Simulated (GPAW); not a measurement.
MgAl2Ge2 in GPAW: the effect of strain uniaxial z

MgAl2Ge2:

```
CELL_PARAMETERS angstrom
4.09356 0.00000 0.00000
-2.04678 3.54512 0.00000
0.00000 0.00000 6.48395
ATOMIC_POSITIONS crystal
Ge 0.33333 0.66667 0.24305
Ge 0.66667 0.33333 0.75695
Al 0.33333 0.66667 0.63241
Al 0.66667 0.33333 0.36759
Mg 0.00000 0.00000 0.00000
```

The cell comes from a database or a generator and needn't be the stable form of this composition.

Alike in all runs:

| Item | Value |
| --- | --- |
| Program | GPAW 26.7.0 |
| Task | single point |
| Functional | PBEsol |
| Potentials or basis | PAW data sets generated in the run's folder for this functional |
| Cutoff | 800 eV |
| Basis | pw |
| k mesh | 6 × 6 × 3 |
| Occupations | fermi-dirac, width 0.05 eV |
| Spin | no spin polarisation |
| Maxiter | 150 |

**Question.** One run gave: pressure 0.2 GPa; largest force 0.19 eV/Å. Which strain uniaxial z did it use?
A. 0.01
B. -0.02
C. 0.02
D. 0
E. -0.01

**Answer.** A.

```csv
strain uniaxial z,pressure (GPa),largest force (eV/Å)
-0.04,3.5,0.62
-0.02,2.1,0.42
-0.01,1.4,0.34
0,0.8,0.27
0.01,0.2,0.19
0.02,-0.3,0.12
0.04,-1.3,0.22
```

Caveats: the density grid can change from cell to cell, which puts small steps into energies and stress.

Time and hardware: 7 timed runs behind this (PBEsol single point; inputs of 5 atoms) took 32 to 33 s of wall time each (median 33 s), on one thread of Arm Neoverse V2. The hosts were shared with other jobs, which can slow a run.
